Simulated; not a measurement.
CaCd under pressure: fit and missing row

CaCd, Pm-3m, a = 3.848 Å. The structure is a Materials Project entry; whether it is the stable form wasn't checked. The program: PBE, PAW, 420 eV, Γ-centred 12×12×12 mesh on 2 atoms, Gaussian smearing 0.10 eV; no spin polarisation. Cell and atoms are relaxed at each pressure, and no other structure is tried, so the rows at high pressure may lie past a change of phase.

```tsv
V (Å³/atom)	P (GPa)
17.880	39.97
20.699	20.01
23.210	10.00
?	4.93
26.913	2.01
28.494	0.01
30.667	-1.96
```

**Question.** Take V0 = 28.494 Å³/atom, count pressures from its P0 = 0.01 GPa, fit the third-order Birch–Murnaghan form to the other rows, and predict the missing volume.

**Answer.** With the Eulerian strain f = ½[(V0/V)^(2/3) − 1] and y = (P − P0)/[3f(1 + 2f)^(5/2)], the form is the line y = B0 + 1.5 B0 (B0′ − 4) f. Rows (f, y): 0.18217, 33.6; 0.11874, 33.0; 0.07327, 32.3; 0.01939, 31.3; -0.02391, 31.0. Means f = 0.07393, y = 32.240; Σ(Δf)² = 0.02627, ΣΔfΔy = 0.3538; the slope is their ratio. y = 31.24 + 13.47 f GPa, so B0 = 31.2 GPa and B0′ = 4 + 2 × (13.47)/(3 × 31.24) = 4.29. P = 4.93 GPa is met at f = 0.04212 (y = 31.81), so V = V0 (1 + 2f)^(−3/2) = 25.239 Å³/atom. The run gave 25.231 Å³/atom, so the fit is 0.008 Å³/atom too high, within the rms miss on the fitted rows (0.010 Å³/atom).

Cost: 7 of the runs behind this (inputs of 2 atoms) needed 12 to 22 s of wall time each (median 15 s), on one thread of Arm Neoverse V1 (where recorded). For example: PBE cell relaxation, 22 s. Launch command of the longest: `dft run input.yaml --threads 1 --pin off --max-ram 2560MiB --backend cpu --events-out ev --progress --plain --runs-dir out`. Some hosts were shared, and the program was a development build.
